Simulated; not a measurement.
## Calculated ¹⁹⁷Au nuclear quadrupole resonance for KAuN4O12

Cell: a COD entry, ions relaxed with PBE at fixed cell.

Space group P2_1/c (No. 14); a = 8.3814, b = 7.1400, c = 10.0400 Å, β = 120.82°.

```
site  Wyckoff  site symmetry       x       y       z
   K       2d             -1  0.5000  0.0000  0.5000
  Au       2a             -1  0.0000  0.0000  0.0000
  N5       4e              1  0.6959  0.7476  0.8344
  N9       4e              1  0.8293  0.1081  0.1738
 O13       4e              1  0.9296  0.9814  0.2550
 O17       4e              1  0.7795  0.8926  0.8068
 O21       4e              1  0.7256  0.2050  0.1978
 O25       4e              1  0.8253  0.1526  0.0401
 O29       4e              1  0.7579  0.6966  0.9687
 O33       4e              1  0.5627  0.6821  0.7177
```

One atom of each set is listed.

Method: Kohn–Sham DFT, PBE, plane waves and PAW, scalar-relativistic, 420 eV cutoff, Γ-centred 3×3×3 k-points, Fermi–Dirac smearing 0.02 eV.

¹⁹⁷Au: I = 3/2, Q = 547.0 mb (year-2017 value). Static lattice, zero field.

Question: At which frequencies do the ¹⁹⁷Au NQR lines lie?

Answer: For I = 3/2 there is one line, ν = (|C_Q|/2)(1 + η²/3)^½.

```
site  atoms  V_zz (10²¹ V/m²)  C_Q (MHz)     η  line frequencies (MHz)
  Au      2             -6.51      -86.1  0.53                    45.0
```

Spin–orbit coupling is left out, which by the program's warning shifts gradients at and beside heavy atoms such as Au by some per cent, and by up to a factor of two.

The run behind this (36 atoms in its input) took 2.2 min (wall time) on 4 threads of AMD EPYC 7R43 (Zen 3), with a peak memory of 2.3 GiB. Launch command: `dft run input.yaml --threads 4 --pin off --max-ram 8192MiB --backend cpu --events-out ev --progress --plain --runs-dir out`. The host was shared with other jobs. The program was a development build.
